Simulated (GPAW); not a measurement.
Crystal: SnAs.

```
Sn As
1.0
     0.00000    2.84050    2.84050
     2.84050    0.00000    2.84050
     2.84050    2.84050    0.00000
Sn As
1 1
Direct
  0.00000 0.00000 0.00000
  0.50000 0.50000 0.50000
```

| Item | Value |
| --- | --- |
| Program | GPAW 26.7.0 |
| Task | relaxation of cell and atoms |
| Functional | RPBE |
| Dispersion | D3(BJ) |
| Potentials or basis | the program's PAW data sets (release 1.2.1) made for this functional |
| Cutoff | 600 eV |
| Basis | pw |
| k mesh | 8 × 8 × 8 |
| Occupations | fermi-dirac, width 0.05 eV |
| Spin | no spin polarisation |

At the start: pressure -12.5 GPa; volume 22.92 Å³/atom.

Where does the relaxation end?

Over 5 steps the energy falls by 145.9 meV/atom and the volume is 19.69 Å³/atom (-14.1 %); space group Fm-3m (No. 225, to 0.05 Å).

Step by step:
| step | energy change (eV) | largest force (eV/Å) | pressure (GPa) | volume (Å³) |
| --- | --- | --- | --- | --- |
| 1 | 0.0000 | 0.0000 | -12.45 | 45.84 |
| 2 | -0.1226 | 0.0000 | -10.28 | 44.12 |
| 3 | -0.2744 | 0.0000 | 4.30 | 38.07 |
| 4 | -0.2914 | 0.0000 | -0.63 | 39.59 |
| 5 | -0.2918 | 0.0000 | -0.03 | 39.38 |

Final structure:
```cif
data_structure
_symmetry_space_group_name_H-M 'P 1'
_symmetry_Int_Tables_number 1
_cell_length_a 3.8190
_cell_length_b 3.8190
_cell_length_c 3.8190
_cell_angle_alpha 60.000
_cell_angle_beta 60.000
_cell_angle_gamma 60.000
_cell_volume 39.38
loop_
_atom_site_label
_atom_site_type_symbol
_atom_site_fract_x
_atom_site_fract_y
_atom_site_fract_z
_atom_site_occupancy
Sn1 Sn 0.00000 0.00000 0.00000 1
As1 As 0.50000 0.50000 0.50000 1
```

Caveat: the real-space grid changes only in steps as the cell moves; the volume moved by -14 % from the deposited cell, more than functionals usually miss; pairwise dispersion overbinds metals, which lowers pressure and volume.

Time and hardware: the RPBE+D3(BJ) cell relaxation behind this (2 atoms in its input) took 78 s of wall time on one thread of Arm Neoverse V1. The host was shared with other jobs.
